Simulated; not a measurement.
# CuF2 (P2_1/c): further runs

One crystal, CuF2, is run at these levels: PBEsol, PBEsol+U; tasks: band structure.

All numbers are computed with an electronic-structure code; they aren't measurements. Logs are shortened: lines on timing, memory, paths and dates and some standing lists are left out, and cuts for length are marked.

**1. The structure**

It takes space group P2_1/c (No. 14, monoclinic). The conventional cell has a = 3.320 Å, b = 4.540 Å, c = 5.343 Å, α = 90.00°, β = 121.44°, γ = 90.00°. Around Cu (site symmetry -1) lie 4 F at 1.91 to 1.93 Å. F (site symmetry 1) is surrounded by 2 Cu at 1.91 to 1.93 Å.

**2. Band structure, PBEsol**

input.yaml

```yaml
crystal:
  lattice:
    - [3.32, 0.0, 0.0]
    - [0.0, 4.54, 0.0]
    - [-2.7868682953, 0.0, 4.5589330534]
  atoms:
    - { symbol: Cu, position: [0.0, 0.5, 0.5] }
    - { symbol: Cu, position: [0.0, 0.0, 0.0] }
    - { symbol: F, position: [0.256, 0.2, 0.8] }
    - { symbol: F, position: [0.744, 0.7, 0.7] }
    - { symbol: F, position: [0.744, 0.8, 0.2] }
    - { symbol: F, position: [0.256, 0.3, 0.3] }
hamiltonian:
  xc: pbesol
  pseudopotentials: { kind: paw }
kpoints:
  mp_grid: { grid: [9, 6, 6] }
  band_path:
    path:
      - [[0.0, 0.0, 0.0], [0.0, 0.0, -0.5], [-0.4642567096, 0.0, -0.1102944865], [-0.5, 0.0, 0.0], [-0.5, -0.5, 0.0], [-0.5357432904, -0.5, 0.1102944865], [-0.5, -0.5, 0.5], [-0.5, 0.0, 0.5], [-0.5357432904, 0.0, 0.1102944865]]
      - [[-0.4642567096, -0.5, -0.1102944865], [0.0, -0.5, -0.5], [0.0, -0.5, 0.0]]
      - [[0.0, 0.0, -0.5], [0.0, -0.5, -0.5]]
    npoints: 14
scf:
  occupations: { method: fermi_dirac, width: 0.05 }
  n_extra_bands: 15
output:
  forces: true
  stress: true
  eigenvalues: true
  fatbands: true
```

Potentials or basis: built-in PAW.

On the command line:

```sh
$ dft run input.yaml --threads 2 --pin off --max-ram 5632MiB --backend cpu --events-out ev --progress --plain --runs-dir out
```

What it wrote:

```text
Warning: RAYON_NUM_THREADS=2 ignored (pool sized by the plan → 2); use --threads N
scf.n_extra_bands = 15 over 33 filled bands (N_el = 66.0): the run solves 48 bands
Engine: dft, x86_64-unknown-linux-gnu
Pseudopotentials: kind: paw
Pseudopotential: Cu, paw, valence charge 19, recommended cutoff 420 eV (normal), Cu.paw
Pseudopotential: F, paw, valence charge 7, recommended cutoff 420 eV (normal), F.paw
Functional definition: PBEsol
  exchange = pbesol_x
  correlation = pbesol_c
Crystal: 6 atoms, lattice volume = 68.716 Å³
Basis set: ecut = 420 eV, 1353 PW (Γ), exchange–correlation on 48×64×72 points (8 copies of the dense FFT grid, shifted against one another)
Bands: 48, of which v1, the nominal top of the filled ones, is band 33 counted from 1 (32 counted from 0)
Symmetry: 4 space group operations
Space group: P21/c (ITA 14), of the structure as read, at distance tolerance 4.1e-5 Å
k-points: 112 of 324
Non-local potential: Cu, projectors of the file, l = 0: 3, l = 1: 2, l = 2: 3, l = 3: 1
Non-local potential: F, projectors of the file, l = 0: 2, l = 1: 2, l = 2: 1
PAW form: soft (Blöchl's): semilocal exchange-correlation on the pseudo side does not see the compensation charge
PAW frozen core: Cu, regenerated for the run's functional, and the local potential with it (the file was generated under x = pbe(κ = 0.804, μ = 0.2195149727645171), c = pbe(β = 0.06672455060314922))
PAW frozen core: F, regenerated for the run's functional, and the local potential with it (the file was generated under x = pbe(κ = 0.804, μ = 0.2195149727645171), c = pbe(β = 0.06672455060314922))
PAW one-centre angular grid: Cu, 590 points (default); XC on 64 Gauss nodes
PAW one-centre angular grid: F, 110 points (default); XC on 64 Gauss nodes
Initial density: superposition of atomic densities (neutral atoms: chi_scale 0, normalization atom), corrected by the library's trained network
Initial wavefunctions: pseudopotential atomic-orbital guess
Functional: x = pbesol(κ = 0.804, μ = 0.12345679012345678), c = pbesol(β = 0.046)
SCF iter   1: F=—  HF=-16376.826568 eV  |F-HF|=—  |Δ(HF+E_count)|=         —  Δρ=1.71e-2  dr2=1.16e-1  ethr=1.77e-3  ⟨swp⟩=5.1  Hψ=20834  notcnv=0  defer=471
preconditioner: auto → LDOS  [metal: Δε(μ)=0.005 eV  Ē_g=18.997 eV  σ=0.050 eV  W_gap=0.03  n_scr=22 (ndim 8)  ℏωp=31.7 eV  f_vac=0.178  D(μ)=4.64/eV (n_scr^D=48)  β→1.0]
SCF iter   2: F=—  HF=-16376.855267 eV  |F-HF|=—  |Δ(HF+E_count)|=   2.87e-2  Δρ=2.19e-2  dr2=1.59e-1  ethr=1.76e-4  ⟨swp⟩=2.2  Hψ=10654  notcnv=0  defer=1012
SCF iter   3: F=—  HF=-16376.790978 eV  |F-HF|=—  |Δ(HF+E_count)|=   6.43e-2  Δρ=1.64e-3  dr2=1.32e-3  ethr=1.76e-4  ⟨swp⟩=2.1  Hψ=8550  notcnv=0  defer=1012
SCF iter   4: F=—  HF=-16376.791747 eV  |F-HF|=—  |Δ(HF+E_count)|=   7.69e-4  Δρ=3.06e-3  dr2=4.29e-3  ethr=2.00e-6  ⟨swp⟩=2.0  Hψ=8118  notcnv=0  defer=1012
SCF iter   5: F=—  HF=-16376.791024 eV  |F-HF|=—  |Δ(HF+E_count)|=   7.23e-4  Δρ=1.66e-3  dr2=1.19e-3  ethr=2.00e-6  ⟨swp⟩=2.0  Hψ=5387  notcnv=0  defer=1012
SCF iter   6: F=—  HF=-16376.790757 eV  |F-HF|=—  |Δ(HF+E_count)|=   2.68e-4  Δρ=5.82e-4  dr2=8.85e-5  ethr=1.80e-6  ⟨swp⟩=2.0  Hψ=5406  notcnv=0  defer=1012
SCF iter   7: F=—  HF=-16376.790778 eV  |F-HF|=—  |Δ(HF+E_count)|=   2.11e-5  Δρ=5.07e-5  dr2=7.37e-7  ethr=1.34e-7  ⟨swp⟩=2.0  Hψ=6344  notcnv=0  defer=1012
SCF iter   8: F=-16376.790779 eV  HF=-16376.790779 eV  |F-HF|=4.51e-8  |Δ(HF+E_count)|=   1.10e-6  Δρ=1.21e-5  dr2=4.40e-8  ethr=1.52e-10  ⟨swp⟩=9.6  Hψ=30425  notcnv=0
SCF 1 converged in 8 iterations: F = -16376.790779 eV  dr2 = 4.40e-8
NSCF: frozen V_eff on 157 k-points
SCF converged after 8 iterations
Free energy (F): -16376.790779 eV
Harris-Foulkes:  -16376.790779 eV  (|F-HF|=4.51e-8)
Internal energy: -16376.750987 eV  (E = F + TS)
E sigma→0 (E₀):  -16376.770883 eV
Entropy (-TS):   -0.039792 eV (-6.632 meV/atom)
Fermi energy:    6.201459 eV
--- Per-component energies (eV) ---
  E_band       = -1184.380994
  E_kinetic    = 1411.775260
  E_local      = -12638.127433  (includes V_loc(G=0)·N_el)
  E_nonlocal   = 1087.429963
  E_hartree    = 5372.624614
  E_xc         = -485.699987
  E_vxc        = -627.381018  (∫ρ·V_xc dr)
  E_paw        = -4028.500625  (= ΣΔE_a)
  E_vpaw       = -1163.326178  (= ΣTr[D̂ρ^β])
  E_aug_tail   = 0.008597  (compensation charges beyond the density's cutoff)
  E_ewald      = -7096.843550
  E_core_change = 0.582175  (= ΣΔE_core)
  E_smearing   = -0.039792  (= −TS)
  E_closure    = -0.000000  (closes the sum)
  Σ components = -16376.790779   (vs F -16376.790779, Δ=0.00e0)
--- Forces (eV/Å), atoms counted from 1 ---
  atom   1  Cu     0.00000000     0.00000000     0.00000000
  atom   2  Cu     0.00000000    -0.00000000     0.00000000
  atom   3  F     -0.02627337     0.15765660    -0.15873056
  atom   4  F      0.02627337     0.15765660     0.15873056
  atom   5  F      0.02627337    -0.15765660     0.15873056
  atom   6  F     -0.02627337    -0.15765660    -0.15873056
  max |Σ_I F_I| component: 2.78e-17 eV/Å
--- Stress (GPa, compression-positive) ---
       -1.240235      -0.000000      -0.130128
       -0.000000      -0.556752       0.000000
       -0.130113       0.000000      -0.677949
  P = ⅓ Tr σ = -0.8250 GPa (-8.250 kbar)
--- Band table (eV; the first three rows and the last of 112) ---
  k-point 0: bands = ["-105.3264", "-105.3263", "-63.1234", "-63.1231", "-63.0646", "-63.0638", "-62.3908", "-62.3907", "-17.1704", "-16.3563", "-16.3485", "-16.3052", "-1.2635", "-0.1417", "0.5885", "0.8664", "1.1200", "1.1326", "1.2510", "1.8220", "2.7207", "3.1123", "3.1239", "3.3594", "4.3031", "4.4664", "4.5090", "4.6148", "4.7854", "5.0599", "5.3895", "6.0073", "6.1706", "6.9260", "9.3554", "14.7027", "14.8267", "15.7045", "18.7583", "19.6145", "19.9019", "20.0268", "20.6115", "22.4777", "23.5020", "24.7515", "27.9260", "28.0914"]
  k-point 1: bands = ["-105.3264", "-105.3263", "-63.1234", "-63.1231", "-63.0645", "-63.0638", "-62.3908", "-62.3907", "-17.1235", "-16.4409", "-16.3414", "-16.2817", "-1.1217", "-0.1075", "0.6418", "0.8295", "1.0572", "1.1817", "1.2529", "1.7765", "2.5569", "2.8183", "3.0314", "3.3313", "4.4249", "4.5250", "4.6558", "4.6785", "4.8245", "5.1121", "5.3413", "5.9688", "6.1449", "6.8266", "9.7328", "14.2528", "14.8658", "15.9287", "19.0111", "19.1459", "19.9155", "20.4176", "20.8722", "22.8366", "23.3530", "24.8578", "27.2309", "27.3422"]
  k-point 2: bands = ["-105.3264", "-105.3263", "-63.1234", "-63.1232", "-63.0644", "-63.0640", "-62.3908", "-62.3907", "-16.9924", "-16.6065", "-16.3223", "-16.2802", "-0.7405", "-0.0663", "0.6249", "0.7535", "1.0049", "1.1938", "1.3922", "1.7560", "2.0875", "2.3392", "2.9590", "3.2123", "4.6346", "4.6537", "4.7476", "4.8313", "4.9032", "5.1799", "5.4343", "5.8813", "6.0983", "6.5436", "10.6901", "13.1666", "15.2874", "16.0128", "18.8139", "19.1178", "20.2940", "20.9814", "21.5711", "23.0469", "23.0712", "25.1431", "25.4522", "26.3662"]
  k-point 111: bands = ["-105.3262", "-105.3262", "-63.1242", "-63.1242", "-63.0642", "-63.0642", "-62.3914", "-62.3914", "-16.6009", "-16.6009", "-16.3805", "-16.3805", "-0.5418", "-0.5418", "0.3630", "0.3630", "0.7071", "0.7071", "1.6054", "1.6054", "2.4866", "2.4866", "3.0675", "3.0675", "4.6402", "4.6402", "4.7772", "4.7772", "5.0483", "5.0483", "5.2486", "5.2486", "6.2819", "6.2819", "14.2824", "14.2824", "15.9262", "15.9262", "17.7253", "17.7253", "18.8237", "18.8237", "21.7458", "21.7458", "23.9424", "23.9424", "26.2881", "26.2881"]
```

Wall time 5.7 s (2 threads of AMD EPYC 9R45 (Zen 5), shared host); peak memory 0.59 GiB.

Results:

| Quantity | Value |
| --- | --- |
| Free energy | -16376.7908 eV |
| Pressure | -0.8 GPa |
| Largest force | 0.225 eV/Å |
| Band gap on the k mesh | none (metal or under the smearing width) |

Forces on the atoms (eV/Å):
```
Cu   0.000  0.000  0.000
Cu   0.000  0.000  0.000
F   -0.026  0.158 -0.159
F    0.026  0.158  0.159
F    0.026 -0.158  0.159
F   -0.026 -0.158 -0.159
```

Stress tensor (GPa, compression positive):
```
-1.24  0.00 -0.13
 0.00 -0.56  0.00
-0.13  0.00 -0.68
```

Levels at the corners of the path, in eV from the Fermi level:
| point | band 31 | band 32 | band 33 | band 34 | band 35 | band 36 |
| --- | --- | --- | --- | --- | --- | --- |
| Γ | -0.81 | -0.19 | -0.03 | 0.72 | 3.15 | 8.50 |
| Y | -0.44 | -0.44 | 0.00 | 0.00 | 5.71 | 5.71 |
| H | -1.02 | -0.98 | -0.05 | 0.65 | 7.93 | 8.54 |
| C | -1.02 | -0.97 | -0.04 | 0.72 | 7.87 | 8.74 |
| E | -0.78 | -0.78 | -0.13 | -0.13 | 8.13 | 8.13 |
| M1 | -0.82 | -0.82 | -0.09 | -0.09 | 8.15 | 8.15 |
| A | -0.98 | -0.98 | 0.29 | 0.29 | 8.54 | 8.54 |
| X | -0.76 | -0.76 | -0.40 | -0.40 | 7.51 | 7.51 |
| H1 | -1.02 | -0.98 | -0.05 | 0.65 | 7.93 | 8.54 |
| M | -0.82 | -0.82 | -0.09 | -0.09 | 8.15 | 8.15 |
| D | -0.65 | -0.65 | 0.02 | 0.02 | 7.02 | 7.02 |
| Z | -0.47 | -0.47 | 0.05 | 0.05 | 5.73 | 5.73 |
| Y | -0.44 | -0.44 | 0.00 | 0.00 | 5.71 | 5.71 |
| D | -0.65 | -0.65 | 0.02 | 0.02 | 7.02 | 7.02 |

Caveat: the pressure holds a Pulay correction of +0.8 GPa for the finite cutoff; the run has no spin polarisation; semilocal functionals often make such compounds metallic where correlation or magnetic order opens a gap, which also shifts bond lengths; the PAW data sets come from PBE, with cores solved anew for the run's functional, which leaves a small shift of forces and pressure.

**3. Band structure, PBEsol+U**

input.yaml: that of step 2 with these lines changed.

```diff
@@ -15,2 +15,3 @@
   pseudopotentials: { kind: paw }
+  hubbard: { sites: [{ species: Cu, l: d, u_eff: 1.0 }] }
 kpoints:
@@ -30,2 +31,2 @@
   eigenvalues: true
-  fatbands: true
+  fatbands: false
```

Potentials or basis: built-in PAW.

On the command line:

```sh
$ dft run input.yaml --threads 2 --pin off --max-ram 5632MiB --backend cpu --events-out ev --progress --plain --runs-dir out
```

Run time: 6.8 s. Hardware: 2 threads of AMD EPYC 9R45 (Zen 5), shared host; peak memory 0.74 GiB.

It converged, with:

```
Free energy            : -16376.2636 eV
Pressure               : -0.8 GPa
Largest force          : 0.251 eV/Å
Band gap on the k mesh : none (metal or under the smearing width)
```

Forces on the atoms (eV/Å):
```
Cu   0.000  0.000  0.000
Cu   0.000  0.000  0.000
F   -0.063  0.170 -0.173
F    0.063  0.170  0.173
F    0.063 -0.170  0.173
F   -0.063 -0.170 -0.173
```

Stress tensor (GPa, compression positive):
```
-0.92  0.00  0.18
 0.00 -0.74  0.00
 0.18  0.00 -0.85
```

Levels at the corners of the path, in eV from the Fermi level:
| point | band 31 | band 32 | band 33 | band 34 | band 35 | band 36 |
| --- | --- | --- | --- | --- | --- | --- |
| Γ | -0.98 | -0.30 | -0.09 | 0.76 | 3.31 | 8.67 |
| Y | -0.54 | -0.54 | 0.02 | 0.02 | 5.87 | 5.87 |
| H | -1.18 | -1.15 | -0.11 | 0.69 | 8.09 | 8.70 |
| C | -1.18 | -1.13 | -0.10 | 0.76 | 8.04 | 8.90 |
| E | -0.91 | -0.91 | -0.10 | -0.10 | 8.30 | 8.30 |
| M1 | -0.95 | -0.95 | -0.07 | -0.07 | 8.32 | 8.32 |
| A | -1.14 | -1.14 | 0.30 | 0.30 | 8.70 | 8.70 |
| X | -0.90 | -0.90 | -0.39 | -0.39 | 7.67 | 7.67 |
| H1 | -1.18 | -1.15 | -0.11 | 0.69 | 8.09 | 8.70 |
| M | -0.95 | -0.95 | -0.07 | -0.07 | 8.32 | 8.32 |
| D | -0.74 | -0.74 | -0.01 | -0.01 | 7.18 | 7.18 |
| Z | -0.57 | -0.57 | 0.08 | 0.08 | 5.88 | 5.88 |
| Y | -0.54 | -0.54 | 0.02 | 0.02 | 5.87 | 5.87 |
| D | -0.74 | -0.74 | -0.01 | -0.01 | 7.18 | 7.18 |

Eigenvalues of the final occupation matrices:
| site | spin | trace | eigenvalues |
| --- | --- | --- | --- |
| site 1 | 1 | 4.66 | 0.71 0.96 0.99 0.99 1.00 |
| site 2 | 1 | 4.66 | 0.71 0.96 0.99 0.99 1.00 |

Caveat: the pressure holds a Pulay correction of +0.8 GPa for the finite cutoff; the run has no spin polarisation; U without spin polarisation on a metal has little footing; the PAW data sets come from PBE, with cores solved anew for the run's functional, which leaves a small shift of forces and pressure.

[end of part 1 of 2]
